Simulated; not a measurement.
**Al3Ni2: strain energy, fitted**

Al3Ni2, P-3m1, a = 4.043 Å, c = 4.905 Å. The program: PBE, PAW, 420 eV, Γ-centred 12×12×8 mesh on 5 atoms, Gaussian smearing 0.10 eV; no spin polarisation. Series: shear of c along a, cell held, atoms relaxed; x is the strain in per cent (engineering shear). y is the free energy over the unstrained cell, V0 = 13.886 Å³/atom. Symmetry makes y even in x.

| x (%) | y (meV/atom) |
| --- | --- |
| 0.0 | 0.00 |
| 1.0 | 0.39 |
| 2.0 | ? |
| 3.0 | 3.52 |
| 4.0 | 6.24 |
| 6.0 | 13.94 |

Problem. Fit y = c2 x² + c4 x⁴ to the other rows, turn c2 into a modulus, and predict the missing energy.

Solution. Least squares on the rows shown. y = 0.3923 x² − 0.0001404 x⁴. In eV per unit strain² c2 is 3.923; this is the shear stiffness (E = ½ C V0 γ²): 2 × 3.923 × 160.2 / (13.886) = 91 GPa. At x = 2.0 the fit asked for gives 1.57 meV/atom. The run gave 1.57 meV/atom, the same to the digits shown.

Time and hardware: 6 of the runs behind this needed 6.4 s to 2.6 min of wall time each (median 2.5 min), on one thread of Intel Xeon 6975P-C (Granite Rapids) or Intel Xeon Platinum 8488C (Sapphire Rapids). Shared hosts; development build.
